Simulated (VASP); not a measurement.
Here is a VASP 6.6.1 calculation.

The input INCAR:

```
PREC = Accurate
ENCUT = 520
EDIFF = 1E-6
ISMEAR = 0
SIGMA = 0.1
LREAL = False
LASPH = True
NELM = 120
ALGO = Normal
ISIF = 3
LWAVE = False
LCHARG = False
GGA = PE
IBRION = 2
NSW = 90
EDIFFG = -0.01
KPAR = 4
```

The input KPOINTS:

```
regular mesh
0
Gamma
  4 4 5
```

POSCAR

```
Ti5Si3
1.0
    7.4650000000      0.0000000000      0.0000000000
   -3.7325000000      6.4648796400      0.0000000000
    0.0000000000      0.0000000000      5.1620000000
Ti Si
10 6
Direct
    0.3333333300      0.6666666700      0.0000000000
    0.6666666700      0.3333333300      0.5000000000
    0.6666666700      0.3333333300      0.0000000000
    0.3333333300      0.6666666700      0.5000000000
    0.2300000000      0.0000000000      0.2500000000
    0.2300000000      0.2300000000      0.7500000000
    0.0000000000      0.2300000000      0.2500000000
    0.7700000000      0.0000000000      0.7500000000
    0.7700000000      0.7700000000      0.2500000000
    0.0000000000      0.7700000000      0.7500000000
    0.6000000000      0.0000000000      0.2500000000
    0.6000000000      0.6000000000      0.7500000000
    0.0000000000      0.6000000000      0.2500000000
    0.4000000000      0.0000000000      0.7500000000
    0.4000000000      0.4000000000      0.2500000000
    0.0000000000      0.4000000000      0.7500000000
```

Potentials or basis: VASP PAW PBE potentials, release 64 (Ti_sv, Si).

The run is started by

```bash
$ cat potpaw_PBE.64/Ti_sv/POTCAR potpaw_PBE.64/Si/POTCAR > POTCAR
$ mpirun -np 4 vasp_std > vasp.out
```

(1) Estimate the relaxed volume.

(2) What does it give for the space group after relaxing (to 0.05 Å)?

(3) Predict the relaxed cell.

(4) Predict the band gap on the k mesh.

## Answers

(1) 15.50 Å³/atom.

(2) P6_3/mcm (No. 193).

(3) a = 7.471 Å, b = 7.471 Å, c = 5.129 Å, α = 90.00°, β = 90.00°, γ = 120.00°.

(4) none (metal or under the smearing width).

Timing: the PBE cell relaxation behind this (16 atoms in its input) needed 11 min on 4 MPI ranks of Intel Xeon Platinum 8259CL (Skylake/Cascade Lake). The host was shared with other jobs.
